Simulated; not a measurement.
The system is InP.

```
CELL_PARAMETERS angstrom
4.16811 0.00000 0.00000
-2.08406 3.60969 0.00000
0.00000 0.00000 6.83999
ATOMIC_POSITIONS crystal
In 0.33333 0.66667 0.00020
In 0.66667 0.33333 0.50020
P 0.33333 0.66667 0.37480
P 0.66667 0.33333 0.87480
```

Measurements of this composition are mostly on another form, of space group No. 216.

Program: an electronic-structure code. Alike in all runs: task band structure; potentials or basis built-in PAW; no spin polarisation; cell as given; k mesh 4 × 4 × 2; smearing fermi-dirac 0.05 eV; the mesh is coarse, so values aren't converged.

Question: Order these runs on this cell by their pressure, lowest first.
A. level PBEsol0; cutoff (eV) 420
B. level r2SCANh; cutoff (eV) 500
C. level B3LYP; cutoff (eV) 420

Answer: A (-2.1 GPa), B (-0.4 GPa), C (2.8 GPa).

Caveats: all runs use coarse meshes; the PAW data sets come from PBE, with cores solved anew for the run's functional, which leaves a small shift of forces and pressure; the thresholds are loose for stress.

Timing: 3 timed runs behind this (inputs of 4 atoms) took 6.6 to 7.1 min of wall time each, on 2 threads of Intel Xeon at 2.5 GHz (Skylake/Cascade Lake). The hosts were shared with other jobs. The program was a development build.
